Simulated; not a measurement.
A plane-wave DFT run (scalar-relativistic PAW potentials unless the input names others): input and command.

```yaml
crystal:
  lattice:
    - [4.8947848782, 0.0, 0.0]
    - [0.0, 3.3707264609, 0.0]
    - [0.0, 0.0, 5.2146874559]
  atoms:
    - { symbol: Si, position: [0.329032172, 0.75, 0.0976715278] }
    - { symbol: Si, position: [0.170967828, 0.25, 0.5976715278] }
    - { symbol: Si, position: [0.829032172, 0.75, 0.4023284722] }
    - { symbol: Si, position: [0.670967828, 0.25, 0.9023284722] }
    - { symbol: Ni, position: [0.0155619181, 0.25, 0.1814320394] }
    - { symbol: Ni, position: [0.4844380819, 0.75, 0.6814320394] }
    - { symbol: Ni, position: [0.5155619181, 0.25, 0.3185679606] }
    - { symbol: Ni, position: [0.9844380819, 0.75, 0.8185679606] }
basis:
  ecutwfc: 420
kpoints:
  mp_grid: { grid: [8, 10, 6] }
hamiltonian:
  xc: pbe
scf:
  occupations: { method: gaussian, width: 0.1 }
  max_iter: 80
output:
  forces: true
  eigenvalues: true
  stress: true
ecutwfc: 60
```

```bash
dft run input.yaml --threads 2 --pin off --max-ram 5120MiB --backend cpu --events-out ev --progress --plain --runs-dir out
```

What will the program do with this input?

The program refuses it, because of a keyword of another program (ecutwfc: not typed → 60). Without that key it is accepted.

Abridged log:
```
Error: YAML parse error: error: line 28 column 1: unknown field `ecutwfc`, expected one of crystal, accuracy, basis, kpoints, hamiltonian, magnetization, projection, total_charge, correlation, batch, efield, external_charges, scf, relax, neb, saddle, md, ramp, phonons, dielectric, real_time, elastic, magnetic_configurations, gw, evaluate, workflow, output, checkpoint, execution
  --> <input>:28:1
   |
26 |   eigenvalues: true
27 |   stress: true
28 | ecutwfc: 60
   | ^ unknown field `ecutwfc`, expected one of crystal, accuracy, basis, kpoints, hamiltonian, magnetization, projection, total_charge, correlation, batch, efield, external_charges, scf, relax, neb, saddle, md, ramp, phonons, dielectric, real_time, elastic, magnetic_configurations, gw, evaluate, workflow, output, checkpoint, execution
```